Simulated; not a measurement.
The system is NbAs.

```xyz
4
Lattice="-1.7259 1.7259 5.8400 1.7259 -1.7259 5.8400 1.7259 1.7259 -5.8400" Properties=species:S:1:pos:R:3 pbc="T T T"
Nb    0.0000    1.7259    0.0000
Nb    0.0000    0.0000    8.7600
As    0.0000    1.7259    4.8589
As    0.0000    0.0000    1.9389
```

Base run:

| Property | Result |
| --- | --- |
| Program | unnamed code |
| Functional | LDA |
| Potentials or basis | all-electron LAPW, scalar-relativistic |
| Cutoff | 246 eV |
| Density cutoff | 985 eV |
| Basis error allowed | 0.002 eV/atom |
| k mesh | 11 × 11 × 11 |
| Occupations | fermi-dirac, width 0.05 eV |
| Spin | no spin polarisation |

Its results: pressure -5.5 GPa; largest force 0.275 eV/Å.

Task: After a change of settings the same cell gave: pressure 3.3 GPa; largest force 0.298 eV/Å. Which change was it?
A. functional from LDA to r2SCAN
B. functional from LDA to PBE
C. functional from LDA to PBEsol
D. functional from LDA to PBEsol; basis error allowed from 0.002 eV/atom to 0.001 eV/atom

Result: B.

PBE binds less tightly than LDA, so the same cell stands under more pressure.

Not every run made on this cell is shown here.

Cost: 7 timed runs behind this (inputs of 4 atoms) took 61 s to 3.8 min of wall time each (median 2.9 min), on 2 threads of various Arm Neoverse and Intel Xeon processors. For example: PBEsol single point, 68 s; r2SCAN band structure, 3.8 min. This isn't a like-for-like benchmark. The hosts were shared, and the program was a development build.
